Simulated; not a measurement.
Sensitivity of the gradients in HgF2 with Cu replacing Hg to the input

Cell: a supercell of HgF2 (fluorite type, Fm-3m) built from an entry of the Crystallography Open Database (COD), with all atoms left at the host's positions.

Space group Fm-3m (No. 225); a = 11.0800 Å.

```
site  Wyckoff  site symmetry       x       y       z
  Cu       4a           m-3m  0.0000  0.0000  0.0000
 Hg2      24d           m.mm  0.2500  0.2500  0.0000
 Hg8       4b           m-3m  0.5000  0.5000  0.5000
  F9      32f            .3m  0.1250  0.1250  0.1250
 F12      32f            .3m  0.6250  0.3750  0.3750
```

One atom of each set is listed; the run and its k-mesh use a cell of 24 atoms with edges of 7.83, 7.83, 7.83 Å.

Reference run. Computed with an electronic-structure code: DFT, PBE, plane waves and PAW, scalar-relativistic, 420 eV cutoff, Γ-centred 3×3×3 k-points, Fermi–Dirac smearing 0.01 eV, cell charge -1.

(1) The input is changed as follows: `kpoints.mp_grid.grid`: [3, 3, 3] → [3, 2, 4]; `scf.max_iter`: not typed → 50. What happens to V_zz (10²¹ V/m²) and η?

Results:

(1) 

| site | V_zz reference | η reference | V_zz changed | η changed |
| --- | --- | --- | --- | --- |
| Cu | 0.00 | – | 0.22 | 0.22 |
| Hg2 | 1.09 | 0.90 | 1.11 | 0.97 |
| Hg3 | 1.09 | 0.90 | 1.04 | 0.94 |
| Hg5 | 1.09 | 0.90 | 1.06 | 0.88 |
| Hg6 | 1.09 | 0.90 | 1.12 | 0.92 |
| Hg8 | 0.00 | – | -0.067 | 0.60 |
| F9 | -2.04 | 0.00 | -2.02 | 0.06 |
| F10 | -2.04 | 0.00 | -2.10 | 0.01 |
| F13 | -2.04 | 0.00 | -2.04 | 0.08 |
| F12 | 0.28 | 0.00 | 0.30 | 0.38 |
| F14 | 0.28 | 0.00 | 0.32 | 0.28 |
| F15 | 0.28 | 0.00 | 0.20 | 0.17 |

The largest change of V_zz is on Cu, from 0.00 to 0.22. In per cent, |V_zz| changes by -1 to +3 on F (all sites that start above 2). Where |V_zz| stays above 0.1, η moves most on F12, from 0.00 to 0.38. Symmetry makes η zero on F9, F10, F13, F12, F14, F15; the changed mesh lacks the crystal's symmetry, and the η that it gives there is an artefact. SCF iterations: 13 and 22. New warnings: symmetry narrowed by mesh. The changed input holds a mesh that breaks the symmetry, so its numbers aren't properties of the crystal.

On the reference run: The run isn't spin-polarised, and a state with spin may lie lower. The defect repeats with the cell of 24 atoms, so it feels its images: sites between two images don't show the values beside a lone defect, and zeros or small values of η there can come from the images' arrangement. A uniform background compensates the cell's charge. The defect cell has no gap above 0.1 eV on its mesh, so the values can hang on the smearing and the k-mesh. Spin–orbit coupling is left out, which by the program's warning shifts gradients at and beside heavy atoms such as Hg by some per cent, and by up to a factor of two. The neighbours have not yet relaxed around the defect (largest force 0.29 eV/Å), so a real crystal will differ.

Of two timed runs behind this (inputs of 24 atoms), the shorter took 38 s of wall time and the longer 2.6 min, on one thread of Arm Neoverse V1. Launch command: `dft run input.yaml --threads 1 --pin off --max-ram 3072MiB --backend cpu --events-out ev --progress --plain --runs-dir out`. The machines were shared, and the program was a development build.
